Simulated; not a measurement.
Level of theory: DFT PBE+D3(BJ), scalar-relativistic, plane waves, PAW. Settings: cutoff 420 eV, Γ-centred meshes spaced at most about 0.3 Å⁻¹ (2π included), Gaussian smearing. No spin polarisation.

Temperature and zero-point effects are left out.

Compare these two cells of WS2, each relaxed at this level.

A. Space group R3m (No. 160), trigonal, a = 3.157 Å, c = 18.117 Å. W has 6 S at 2.41 Å; around S on its first site lie 3 W at 2.41 Å; around S on its second site lie 3 W at 2.41 Å.

B. Space group P-6m2 (No. 187), hexagonal, a = 3.154 Å, c = 18.811 Å. W on a site of symmetry -6m2 has 6 S at 2.41 Å; W on a site of symmetry 3m has 6 S at 2.41 Å; S on its first site is surrounded by 3 W at 2.41 Å; S on its second site is surrounded by 3 W at 2.41 Å; S on its third site is surrounded by 3 W at 2.41 Å.

Problem. Which is lower in energy, and by how much?

Solution. A is lower, by 10 meV/atom. A has the 3R molybdenite type, space group R3m (No. 160), 17.4 Å³/atom and a gap of 0.91 eV on its mesh; B has space group P-6m2 (No. 187), 18.0 Å³/atom and a gap of 0.99 eV. Origin: A, reached from a cell as deposited in COD, among other starts; B, reached from a Materials Project cell. The lowest form computed isn't among them: it has the 2H molybdenite type, space group P6_3/mmc (No. 194), 17.4 Å³/atom, is reached from a Materials Project cell and lies under 1 meV/atom below the best shown.

These runs have no spin–orbit coupling, which can matter for W. Kohn–Sham gaps at this level usually fall short of measured ones. Some candidate types were left out of the draw beforehand, so a known form may be missing.
